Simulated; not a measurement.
A sound run on MnNi3 (Pm-3m), volume scaled by 0.8, no spin polarisation (DFT, PBE, PAW with the program's default frozen-core files, scalar-relativistic):

```yaml
crystal:
  lattice:
    - [3.3354457358, 0.0, 0.0]
    - [0.0, 3.3354457358, 0.0]
    - [0.0, 0.0, 3.3354457358]
  atoms:
    - { symbol: Mn, position: [0.0, 0.0, 0.0] }
    - { symbol: Ni, position: [0.0, 0.5, 0.5] }
    - { symbol: Ni, position: [0.5, 0.0, 0.5] }
    - { symbol: Ni, position: [0.5, 0.5, 0.0] }
kpoints:
  mp_grid: { grid: [8, 8, 8] }
scf:
  occupations: { method: fermi_dirac, width: 0.03 }
  lower_state_search: "off"
hamiltonian:
  xc: pbe
  pseudopotentials: { kind: paw }
output:
  forces: true
  stress: true
  eigenvalues: true
  write_density: true
  write_potential: true
  elf: true
  volumetric_format: npy
```

It converged in 7 iterations. The run has no spin polarisation. Pressure 48.29 GPa.

The input is then changed, output keys apart:

```diff
-  xc: pbe
+  xc: lda
```

Question: What happens?

Answer: The calculation finished and met its thresholds. Free energy -21160.7889 eV against -21416.6281 eV (not comparable, since the functional, the files or the filling changed), cell moment 0.00 μB, pressure 25.22 GPa.
```
Engine: dft
Pseudopotentials: kind: paw
Pseudopotential: Mn, paw, valence charge 15, recommended cutoff 420 eV (normal), Mn.paw
Pseudopotential: Ni, paw, valence charge 18, recommended cutoff 420 eV (normal), Ni.paw
Functional definition: SPW92
  exchange = slater_x
  correlation = pw_c
Crystal: 4 atoms, lattice volume = 37.107 Å³
Basis set: ecut = 420 eV, 739 PW (Γ)
Bands: 42, of which v1, the nominal top of the filled ones, is band 35 counted from 1 (34 counted from 0)
Symmetry: 48 space group operations
Space group: Pm-3m (ITA 221), of the structure as read, at distance tolerance 3.3e-5 Å
k-points: 35 of 512
Non-local potential: Mn, projectors of the file, l = 0: 3, l = 1: 2, l = 2: 3, l = 3: 1
Non-local potential: Ni, projectors of the file, l = 0: 3, l = 1: 2, l = 2: 3, l = 3: 1
PAW form: soft (Blöchl's): semilocal exchange-correlation on the pseudo side does not see the compensation charge
[...]
  atom   1  Mn    -0.00000000     0.00000000    -0.00000000
  atom   2  Ni     0.00000000     0.00000000     0.00000000
  atom   3  Ni    -0.00000000    -0.00000000    -0.00000000
  atom   4  Ni    -0.00000000    -0.00000000     0.00000000
  max |Σ_I F_I| component: 3.84e-29 eV/Å
--- Stress (GPa, compression-positive) ---
       25.216315      -0.000000       0.000000
        0.000000      25.216315       0.000000
        0.000000       0.000000      25.216315
  P = ⅓ Tr σ = 25.2163 GPa (252.163 kbar)
--- Band table (eV; the first three rows and the last of 35) ---
  k-point 0: bands = ["-80.6081", "-80.5364", "-80.5364", "-56.1978", "-41.5407", "-41.5407", "-41.5407", "-41.4193", "-41.4193", "-41.4193", "-41.2247", "-41.2247", "-41.2247", "-25.3500", "-25.3500", "-25.3500", "12.2034", "16.4339", "16.4339", "16.6791", "17.2624", "17.2624", "17.2624", "19.7538", "19.7538", "19.7538", "21.2112", "21.2112", "21.8590", "22.2083", "22.2083", "22.2083", "23.0343", …
  k-point 1: bands = ["-80.6056", "-80.5388", "-80.5364", "-56.1978", "-41.5351", "-41.5351", "-41.5322", "-41.4210", "-41.4210", "-41.4198", "-41.2340", "-41.2286", "-41.2286", "-25.3540", "-25.3505", "-25.3505", "12.4380", "16.5093", "16.5766", "16.7827", "17.3475", "17.3614", "17.3614", "19.6502", "19.8254", "19.8254", "21.1110", "21.2375", "21.7631", "21.7647", "21.7647", "22.2085", "22.8462", …
  k-point 2: bands = ["-80.5988", "-80.5454", "-80.5363", "-56.1977", "-41.5197", "-41.5197", "-41.5090", "-41.4265", "-41.4265", "-41.4211", "-41.2589", "-41.2384", "-41.2384", "-25.3637", "-25.3516", "-25.3516", "13.1196", "16.5885", "16.9630", "17.0997", "17.5930", "17.6579", "17.6579", "19.3595", "20.0076", "20.0076", "20.8175", "20.8175", "20.8330", "21.2924", "21.4858", "21.9580", "22.2091", …
  k-point 34: bands = ["-80.5598", "-80.5598", "-80.5598", "-56.1951", "-41.5636", "-41.5636", "-41.5636", "-41.5370", "-41.3267", "-41.3267", "-41.3267", "-41.1877", "-41.1877", "-25.3639", "-25.3639", "-25.3639", "16.4564", "16.4564", "16.4564", "16.8319", "19.4578", "19.4578", "19.4578", "19.7618", "19.7618", "19.7618", "19.9207", "19.9207", "21.5036", "21.9322", "21.9322", "21.9322", "21.9811" …
```

Cost: of two timed runs behind this (inputs of 4 atoms), the shorter needed 1.2 s of wall time and the longer 1.3 s, on 2 threads of Intel Xeon 6975P-C (Granite Rapids). Launch command: `dft run input.yaml --threads 2 --pin off --max-ram 6144MiB --backend cpu --events-out ev --progress --plain --runs-dir out`. The hosts were shared with other jobs. The program was a development build.
